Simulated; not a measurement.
The system is FeO2.

```
Fe O
1.0
     1.49585    0.86363    4.92114
    -1.49585    0.86363    4.92114
     0.00000   -1.72726    4.92114
Fe O
1 2
Direct
  0.50000 0.50000 0.50000
  0.23208 0.23208 0.23208
  0.76792 0.76792 0.76792
```

The cell comes from a database or a generator and needn't be the stable form of this composition.

Below is the output of the program for this cell. Logs are shortened: lines on timing, memory, paths and dates and some standing lists are left out, and cuts for length are marked.

```text
Warning: RAYON_NUM_THREADS=2 ignored (pool sized by the plan → 2); use --threads N
Engine: dft, x86_64-unknown-linux-gnu
Pseudopotentials: kind: paw
Pseudopotential: Fe, paw, valence charge 16, recommended cutoff 420 eV (normal), Fe.paw
Pseudopotential: O, paw, valence charge 6, recommended cutoff 420 eV (normal), O.paw
Functional definition: PBEsol
  exchange = pbesol_x
  correlation = pbesol_c
Crystal: 3 atoms, lattice volume = 38.145 Å³
Basis set: ecut = 420 eV, 707 PW (Γ), exchange–correlation on 72×72×72 points (8 copies of the dense FFT grid, shifted against one another)
Bands: 20, of which v1, the nominal top of the filled ones, is band 14 counted from 1 (13 counted from 0)
Symmetry: 12 space group operations
Space group: R-3m (ITA 166), of the structure as read, at distance tolerance 3.4e-5 Å
Magnetic group: BNS 166.97 (UNI 1327), of the structure as read, at distance tolerance 3.4e-5 Å
k-points: 116 of 1000
Non-local potential: Fe, projectors of the file, l = 0: 3, l = 1: 2, l = 2: 3, l = 3: 1
Non-local potential: O, projectors of the file, l = 0: 2, l = 1: 2, l = 2: 1
PAW form: soft (Blöchl's): semilocal exchange-correlation on the pseudo side does not see the compensation charge
PAW frozen core: Fe, regenerated for the run's functional, and the local potential with it (the file was generated under x = pbe(κ = 0.804, μ = 0.2195149727645171), c = pbe(β = 0.06672455060314922))
PAW frozen core: O, regenerated for the run's functional, and the local potential with it (the file was generated under x = pbe(κ = 0.804, μ = 0.2195149727645171), c = pbe(β = 0.06672455060314922))
PAW one-centre angular grid: Fe, 590 points (default); XC on 64 Gauss nodes
PAW one-centre angular grid: O, 110 points (default); XC on 64 Gauss nodes
Initial density: superposition of atomic densities (chi_scale 0.1, normalization cell, long waves kept (reshape's long-wave potential 0.18 eV rms))
Starting moments: Σ|m| = 3 μB on 1 of 3 sites
Initial wavefunctions: pseudopotential atomic-orbital guess
Functional: x = pbesol(κ = 0.804, μ = 0.12345679012345678), c = pbesol(β = 0.046)
SCF 1 converged in 12 iterations: F = -5568.454019 eV  dr2 = 6.32e-8
  greatest PAW one-centre occupation: 1.000 electrons in one spin orbital (limit 2), on the Fe atom at site 0 (counted from 0), in its partial waves of l = 0
[... 478 lines left out ...]
  reference relaxed by the batch: 7 steps; max|allowed force component| 1.64e0 eV/Å at the deck's positions, 8.87e-8 at the last accepted step, 1.06e-8 by the solve of record
  largest displacement 1.4e-1 Å; the constants are those of the deck's cell at these positions:
  atoms:
    - { symbol: Fe, position: [0.5, 0.5, 0.5] }
    - { symbol: O, position: [0.22266626724928223, 0.22266626724928223, 0.22266626724928226] }
    - { symbol: O, position: [0.7773337327507178, 0.7773337327507178, 0.7773337327507178] }
  C = ∂σ_k/∂η_j (tension-positive GPa; Voigt order 11 22 33 23 13 12):
       189.638     39.516    -17.667     -0.307      0.000      0.000
        39.516    189.638    -17.667      0.307      0.000      0.000
         1.203      1.203     -0.999      0.000      0.000      0.000
        -0.306      0.306      0.000     10.520      0.000      0.000
         0.000     -0.000      0.000      0.000     10.520     -0.306
         0.000     -0.000      0.000      0.000     -0.307     75.061
  reference stress σ⁰ (GPa):     19.010     19.010      0.219      0.000     -0.000      0.000
  C* (energy form; C + prestress term) asymmetry max|C*_kj − C*_jk| = 7.964e-2 GPa — a small one proves nothing (zero by symmetry where the batch's group is 432, −43m or m−3m); a large one is finite-difference/SCF noise where every solve meets its electron count
  moduli (Voigt/Reuss/Hill, GPa): K = 47.15/-1.40/22.88   G = 42.90/-8.93/16.98   E = 40.84   ν = 0.202
  mechanically stable: NO (min eigenvalue of sym C = -1.59 GPa)
  the cell is mechanically unstable, and its weakest contacts join parallel layers: if it is meant as a slab among its images, read the layer's verdict in place of the crystal's
  the layer in its plane, per area (N/m: the tensor there times 4.9211 Å, the cell's volume per area; the error gains are the tensor's), 1 along (0.500, 0.866, 0.000), 2 along (-0.866, 0.500, 0.000):
    C11 = 93.32   C22 = 93.32   C12 = 19.45   C66 = 36.94   C16 = -0.00   C26 = 0.00
  moduli of the layer (Voigt/Reuss/Hill, N/m): K = 56.38/56.38/56.38   G = 36.94/36.94/36.94   E = 89.27   ν = 0.208
  mechanically stable in its plane: yes (min eigenvalue of those constants = 36.94 N/m; a buckling out of the plane is not judged)
  strain η (Voigt 11):  stress-route row diagonal C_11 = 189.64 GPa, energy-path curvature d²(F+E_count+ΔE)/dδ²/Ω₀ = 189.41 GPa
         δ    σ_11 (GPa)             F (eV)   n_scf  n_hpsi   n_pw
    -2.000e-3      18.6314       -5568.7078056       2   98874    758   relax 3 steps, max|allowed force component| 4.76e-6 eV/Å
     2.000e-3      19.3899       -5568.6897191       2   99364    762   relax 3 steps, max|allowed force component| 1.25e-5 eV/Å
  strain η (Voigt 33):  stress-route row diagonal C_33 = -1.00 GPa, energy-path curvature d²(F+E_count+ΔE)/dδ²/Ω₀ = -0.39 GPa
         δ    σ_33 (GPa)             F (eV)   n_scf  n_hpsi   n_pw
    -2.000e-3       0.2211       -5568.6989285       2   40734    758   relax 3 steps, max|allowed force component| 1.38e-7 eV/Å
     2.000e-3       0.2171       -5568.6987410       3   55222    764   relax 2 steps, max|allowed force component| 4.39e-5 eV/Å
  strain η (Voigt 23):  stress-route row diagonal C_44 = 10.52 GPa, energy-path curvature d²(F+E_count+ΔE)/dδ²/Ω₀ = 6.22 GPa
         δ    σ_23 (GPa)             F (eV)   n_scf  n_hpsi   n_pw
    -2.000e-3      -0.0211       -5568.6988357       2   99305    761   relax 4 steps, max|allowed force component| 1.27e-7 eV/Å
     2.000e-3       0.0210       -5568.6988372       3  135696    760   relax 3 steps, max|allowed force component| 3.45e-7 eV/Å
```

**Question.** What input gives this log?

**Answer.** Elastic constants with PBEsol, collinear spin, ferromagnetic start. The files as run (others can give the same):

input.yaml
```yaml
crystal:
  lattice:
    - [1.4958539147, 0.8636316603, 4.9211385085]
    - [-1.4958539147, 0.8636316603, 4.9211385085]
    - [0.0, -1.7272633207, 4.9211385085]
  atoms:
    - { symbol: Fe, position: [0.5, 0.5, 0.5], spin: 3.0 }
    - { symbol: O, position: [0.232084, 0.232084, 0.232084] }
    - { symbol: O, position: [0.767916, 0.767916, 0.767916] }
hamiltonian:
  xc: pbesol
  pseudopotentials: { kind: paw }
magnetization:
  spin_polarized: true
kpoints:
  mp_grid: { grid: [10, 10, 10] }
scf:
  occupations: { method: fermi_dirac, width: 0.05 }
output:
  forces: true
  stress: true
elastic:
  mode: relaxed_ion
  stencil: two_point
```

Potentials or basis: built-in PAW.
Run with:
```console
$ dft run input.yaml --threads 2 --pin off --max-ram 5632MiB --backend cpu --events-out ev --progress --plain --runs-dir out
```

Caveat: the cell is more than 3 GPa from zero pressure, which shifts response properties; the elastic tensor has a negative eigenvalue, so either the cell is unstable as it stands or the mesh is too thin; the pressure holds a Pulay correction of +0.8 GPa for the finite cutoff; a cell with one magnetic atom can't hold antiferromagnetic order, which such compounds often take; semilocal functionals often make such compounds metallic where correlation or magnetic order opens a gap, which also shifts bond lengths; the PAW data sets come from PBE, with cores solved anew for the run's functional, which leaves a small shift of forces and pressure.

Time and hardware: the PBEsol elastic-constant run behind this (3 atoms in its input) took 2.7 min on 2 threads of Intel Xeon 6975P-C (Granite Rapids), with a peak memory of 0.73 GiB. The host was shared, so the time is rough. The program was a development build.
